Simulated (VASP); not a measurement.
The system is MnN.

```
Mn N
1.0
     0.00000    2.11547    2.11547
     2.11547    0.00000    2.11547
     2.11547    2.11547    0.00000
Mn N
1 1
Direct
  0.00000 0.00000 0.00000
  0.75000 0.75000 0.75000
```

Measurements of this composition are mostly on another form, of space group No. 139.

Base run:

```yaml
Program: VASP 6.6.1
Functional: PBE
Potentials_or_basis: VASP PAW PBE potentials, release 64 (Mn_pv, N)
Cutoff: 520 eV
k_mesh: 8 × 8 × 8
Occupations: fermi-dirac, width 0.05 eV
Spin: collinear spin, ferromagnetic start
Starting_moments: "[4.0, 0.0] μB"
Hubbard_terms: Mn d U = 8 eV
```

Its results: band gap on the k mesh none (metal or under the smearing width); pressure 89.9 GPa; net moment 4.00 μB per cell; site moments Mn +4.16; N -0.27 μB.

Task: The run is repeated on the same cell with these changes: hubbard terms from Mn d U = 8 eV to Mn d U = 3 eV. What comes out?

Result: Band gap on the k mesh none (metal or under the smearing width); pressure 45.9 GPa; net moment 2.99 μB per cell; site moments Mn +3.08; N -0.14 μB.

Caveats: the pressure on the cell as given is tens of GPa; a cell with one magnetic atom can't hold antiferromagnetic order, which such compounds often take.

Two timed runs behind this (PBE+U single point; inputs of 2 atoms) took 13 s of wall time each, on one MPI rank of Intel Xeon Platinum 8488C (Sapphire Rapids). Launch command: `mpirun -np 1 vasp_std > vasp.out`. The hosts were shared with other jobs, which can slow a run.
